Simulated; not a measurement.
What DFT gives for NaHO

```
O H Na
1.0
     3.36472    0.00000    0.00000
     0.00000    3.46531    0.00000
     1.28301    0.00000    5.75065
O H Na
2 2 2
Direct
  0.16400 0.25000 0.23600
  0.83600 0.75000 0.76400
  0.07300 0.25000 0.38900
  0.92700 0.75000 0.61100
  0.32000 0.25000 0.82100
  0.68000 0.75000 0.17900
```

Single point with PBE, no spin polarisation. Cutoff 420 eV, PAW datasets, 8×7×5 Γ-centred k mesh, fermi-dirac filling (width 0.0375 eV).

Q: What is the character of the valence top and the conduction bottom?

A: Within 0.7 eV of the edges, the states project mainly on O p (97 %) below the gap and on Na s (54 %), O s (19 %) and H s (13 %) above it.

Q: Metal or insulator? Give the gap.

A: The gap is 3.06 eV, indirect (the least direct gap found is 3.14 eV).

Q: Where is the largest force?

A: The largest is on O1 (and as large on other atoms): 5.41 eV/Å, components (0.68, 0.00, -5.37). It makes 180° with the line to a nearest neighbour, H3 at 0.89 Å, pointing away from it.

Q: What is the formation energy?

A: -1.25 eV an atom against the elements' usual phases (free molecules for gases, crystals otherwise, with no correction for O₂ or N₂), so it is bound against them; other compounds may still compete. Relaxing would lower it.

Q: Is the cell too large or too small?

A: The pressure is 7.5 GPa (compression positive), so with the atoms held at these fractions the cell would first expand; the forces are large, so a full relaxation may end otherwise. The principal stresses -0.7, 1.3, 21.9 GPa differ, so its shape would change too.

Origin: a database entry at a rescaled volume. Caveats: forces this large suggest misplaced atoms in the database entry; atoms or cell far from equilibrium.

Cost: the run behind this (6 atoms in its input) took 1.7 min of wall time on one thread (processor not recorded). The program was a development build.
